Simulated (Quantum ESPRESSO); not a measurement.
CaS (Oldhamite):

```
Ca S
1.0
     0.00000    2.84300    2.84300
     2.84300    0.00000    2.84300
     2.84300    2.84300    0.00000
Ca S
1 1
Direct
  0.00000 0.00000 0.00000
  0.50000 0.50000 0.50000
```

Base run:

| Quantity | Value |
| --- | --- |
| Program | Quantum ESPRESSO 7.5 |
| Functional | PBE |
| Potentials or basis | GBRV 1.5 PBE |
| Cutoff | 612 eV |
| Density cutoff | 4898 eV |
| k mesh | 6 × 6 × 6, shifted |
| Occupations | fermi-dirac, width 0.05 eV |
| Spin | no spin polarisation |

Its results: pressure 0.7 GPa; electronic dielectric tensor (diagonal) 5.01.

Q: After a change of settings the same cell gave: pressure -1.6 GPa; electronic dielectric tensor (diagonal) 5.13. Which change was it?
A. functional from PBE to BLYP
B. functional from PBE to LDA; potentials or basis from GBRV 1.5 PBE to GBRV 1.5 LDA
C. functional from PBE to WC

A: C.

WC binds more tightly than PBE, so the same cell stands under less pressure.

Caveats: the potentials were made for another functional, which shifts forces and pressure (some runs).

Time and hardware: 6 timed runs behind this (inputs of 2 atoms) took 79 to 95 s of wall time each (median 85 s), on one thread of Intel Xeon 6975P-C (Granite Rapids). The hosts were shared with other jobs.
